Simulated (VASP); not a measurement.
Crystal: NiO2.

```
Ni O
1.0
     2.79878    0.00000    0.00000
    -1.39939    2.42382    0.00000
     0.00000    0.00000    4.61827
Ni O
1 2
Direct
  0.00000 0.00000 0.50000
  0.33333 0.66667 0.29396
  0.66667 0.33333 0.70604
```

The cell comes from a database or a generator and needn't be the stable form of this composition.

Base run:

| Quantity | Value |
| --- | --- |
| Program | VASP 6.6.1 |
| Functional | AM05 |
| Potentials or basis | VASP PAW PBE potentials, release 64 (Ni, O) |
| Cutoff | 520 eV |
| k mesh | 8 × 8 × 5 |
| Occupations | fermi-dirac, width 0.05 eV |
| Spin | collinear spin, ferromagnetic start |
| Starting moments | [1.0, 0.0, 0.0] μB |

Its results: band gap on the k mesh 0.92 eV, indirect (least direct gap 1.15 eV); net moment 0.00 μB per cell.

Question: After a change of settings the same cell gave: band gap on the k mesh 1.03 eV, indirect (least direct gap 1.26 eV); net moment 0.00 μB per cell. Which change was it?
A. functional from AM05 to revPBE
B. functional from AM05 to LDA; potentials or basis from VASP PAW PBE potentials, release 64 (Ni, O) to VASP PAW LDA potentials, release 64 (Ni, O)
C. functional from AM05 to SCAN; further incar settings from ALGO = Fast; EDIFF = 1e-06 to ALGO = Normal; EDIFF = 1e-06
D. functional from AM05 to r2SCAN; further incar settings from ALGO = Fast; EDIFF = 1e-06 to ALGO = Normal; EDIFF = 1e-06

Answer: A.

Runs at the PBE level aren't shown here.

Time and hardware: 11 timed runs behind this (inputs of 3 atoms) took 53 s to 4.1 min of wall time each (median 65 s), on one MPI rank of Intel Xeon Platinum 8488C (Sapphire Rapids). Among them: LDA band structure, 53 s; revPBE band structure, 56 s; AM05 band structure, 56 s; r2SCAN band structure, 2.8 min; SCAN band structure, 2.8 min. Launch command: `mpirun -np 1 vasp_std > vasp.out`. This isn't a like-for-like benchmark. The hosts were shared with other jobs.
